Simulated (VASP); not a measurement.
Set up this calculation in VASP 6.6.1, as the native input.

```yaml
Task: single point
Functional: PBE
Potentials_or_basis: VASP PAW PBE potentials, release 64 (Sb, Pt)
Cutoff: 520 eV
k_mesh: 12 × 12 × 8
Occupations: gaussian, width 0.1 eV
Spin: no spin polarisation
Dipole_correction: no
Further_INCAR_settings: ALGO = Fast; EDIFF = 1e-06; NBANDS = 23
```

The structure of SbPt lies in POSCAR:

```
SbPt
1.0
    4.0660242036      0.0000000000      0.0000000000
   -2.0330121018      3.5212802527      0.0000000000
    0.0000000000      0.0000000000      5.2230787200
Sb Pt
2 2
Direct
    0.3333333333      0.6666666667      0.2500000000
    0.6666666667      0.3333333333      0.7500000000
    0.0000000000      0.0000000000      0.0000000000
    0.0000000000      0.0000000000      0.5000000000
```

The cell isn't the ideal one: strained and moved within the space group.

The input as run:

INCAR

```
SYSTEM = SbPt
PREC = Accurate
ENCUT = 520
EDIFF = 1E-6
ISMEAR = 0
SIGMA = 0.1
LREAL = .False.
LASPH = .True.
NELM = 100
ALGO = Fast
ISIF = 2
LWAVE = .False.
LCHARG = .False.
GGA = PE
NBANDS = 23
```

KPOINTS

```
regular mesh
0
Gamma
  12 12 8
  0 0 0
```

Potentials or basis: VASP PAW PBE potentials, release 64 (Sb, Pt).

The run is started by

```sh
$ cat potpaw_PBE.64/Sb/POTCAR potpaw_PBE.64/Pt/POTCAR > POTCAR
$ mpirun -np 1 vasp_std > vasp.out
```

Results of the run:

```yaml
Pressure: 24.5 GPa
Band_gap_on_the_k_mesh: none (metal or under the smearing width)
```

Caveat: so large a pressure means that the cell lies far from this level's equilibrium, or that cutoff or potentials fall short.

Wall time 61 s on 1 thread of Intel(R) Xeon(R) 6975P-C (Granite Rapids), on a shared host, peak memory 0.29 GiB.
